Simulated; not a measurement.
SnO2 with sulfur replacing O — gradients around a point defect

Defect: sulfur replacing O, neutral cell, 36 atoms; a supercell of SnO2 (space group Pnnm) built from a computed structure from the Materials Project (it need not be an observed phase), with the ions relaxed around the defect (PBE).

Space group Pm (No. 6); a = 6.8270, b = 9.7227, c = 6.8270 Å, β = 90.93°.

| site | Wyckoff | site symmetry | x | y | z |
| --- | --- | --- | --- | --- | --- |
| Sn1 | 2c | 1 | 0.4873 | 0.1781 | 0.9962 |
| Sn2 | 1b | m | 0.5038 | 0.5000 | 0.9999 |
| Sn4 | 2c | 1 | 0.0021 | 0.1683 | 0.4928 |
| Sn5 | 1b | m | 0.9934 | 0.5000 | 0.4995 |
| Sn7 | 1a | m | 0.0314 | 0.0000 | 0.9784 |
| Sn8 | 2c | 1 | 0.9967 | 0.3348 | 0.9994 |
| Sn10 | 1a | m | 0.4975 | 0.0000 | 0.4980 |
| Sn11 | 2c | 1 | 0.4955 | 0.3345 | 0.5000 |
| S | 1a | m | 0.7110 | 0.0000 | 0.0876 |
| O14 | 2c | 1 | 0.6926 | 0.3354 | 0.0075 |
| O16 | 1a | m | 0.1914 | 0.0000 | 0.5110 |
| O17 | 2c | 1 | 0.1901 | 0.3375 | 0.5101 |
| O19 | 2c | 1 | 0.5052 | 0.1677 | 0.6930 |
| O20 | 1b | m | 0.5106 | 0.5000 | 0.6931 |
| O22 | 2c | 1 | 0.0310 | 0.1702 | 0.1892 |
| O23 | 1b | m | 0.0028 | 0.5000 | 0.1929 |
| O25 | 2c | 1 | 0.4705 | 0.1712 | 0.3095 |
| O26 | 1b | m | 0.4922 | 0.5000 | 0.3051 |
| O28 | 2c | 1 | 0.0023 | 0.1717 | 0.8001 |
| O29 | 1b | m | 0.9840 | 0.5000 | 0.8057 |
| O31 | 1a | m | 0.3180 | 0.0000 | 0.9780 |
| O32 | 2c | 1 | 0.3028 | 0.3408 | 0.9866 |
| O34 | 1a | m | 0.8064 | 0.0000 | 0.5078 |
| O35 | 2c | 1 | 0.8028 | 0.3315 | 0.4871 |

One atom of each set is listed; the run and its k-mesh use a cell of 36 atoms with edges of 6.83, 6.83, 9.72 Å.

Level of theory: DFT, PBE, plane waves and PAW, scalar-relativistic, 420 eV cutoff, Γ-centred 3×3×2 k-points, Fermi–Dirac smearing 0.01 eV.

Conventions: |V_zz| ≥ |V_yy| ≥ |V_xx|, η = (V_xx − V_yy)/V_zz, C_Q = eQV_zz/h.

Moments used: Q(33S) = -69.40 mb; Q(17O) = -25.58 mb. A dash for C_Q marks nuclei without such a moment.

The last gradient column comes from a run on the pure host: its own cell of 6 atoms at the same lattice, PBE, 7×7×10 k-points, ions relaxed with PBE. Small differences can come from the two k-meshes.

**Question.** What gradients do the nuclei at and around the defect feel?

**Answer.** The run is not spin-polarised.

```csv
site,atoms alike,distance (Å),V_zz (10²¹ V/m²),η,C_Q (MHz),V_zz (η) in the pure host
S,1,0.00,-9.04,0.25,15.2,O -11.26 (0.13)
Sn7,1,2.32,-15.41,0.75,–,-5.11 (0.89)
Sn1,2,2.39,-10.18,0.30,–,-5.11 (0.89)
O31,1,2.77,-10.58,0.04,6.54,-11.26 (0.13)
O25,2,2.80,-11.17,0.14,6.91,-11.26 (0.13)
O22,2,2.82,-10.67,0.37,6.60,-11.26 (0.13)
O34,1,2.93,-11.54,0.17,7.14,-11.26 (0.13)
Sn10,1,3.18,6.42,0.62,–,-5.11 (0.89)
O28,2,3.27,-10.94,0.08,6.77,-11.26 (0.13)
O14,2,3.31,-10.64,0.31,6.58,-11.26 (0.13)
O19,2,3.43,-11.00,0.16,6.80,-11.26 (0.13)
Sn4,2,3.76,5.48,0.80,–,-5.11 (0.89)
O20,1,5.71,-11.21,0.10,6.93,-11.26 (0.13)
Sn5,1,5.92,-5.52,0.53,–,-5.11 (0.89)
```

The nearest sites are listed, then the nearest (where missing) and the farthest of each element: 14 of 24 sites, with |V_zz| up to 11.22 on the others.

Against the pure host, among the host's own atoms, the gradient tensor moves most on Sn7 at 2.32 Å, by 15.70 along its most changed direction (V_zz from -5.11 to -15.41, now along another axis); on Sn5, the farthest listed (5.92 Å), it moves by 1.32. On Sn7, Sn10 and Sn4 the largest value lies along another axis than in the host, so the two V_zz can't be compared directly.

The impurity has 3 Sn at 2.32–2.39 Å; also 1 Sn at 3.18 Å. It stands 0.5 Å off the host's site.

The defect repeats with the cell of 36 atoms, so it feels its images. O20 and Sn5 lie about as near to a second image as to the first, so V_zz and η there (zeros too) aren't those beside a lone defect. The relaxation keeps the site symmetry m of the start, so the impurity can move only within its mirror plane; a start off the site could end lower. Without spin–orbit coupling (the program notes it for Sn) the gradients can shift by some per cent, and by up to a factor of two as the program warns.

Timing: of two timed runs behind this (inputs of 6 to 36 atoms), the shorter took 1.7 min of wall time and the longer 10 min, on one thread of Arm Neoverse N1 or Arm Neoverse V2. Launch command: `dft run input.yaml --threads 1 --pin off --max-ram 3072MiB --backend cpu --events-out ev --progress --plain --runs-dir out`. The machines were shared, and the program was a development build.
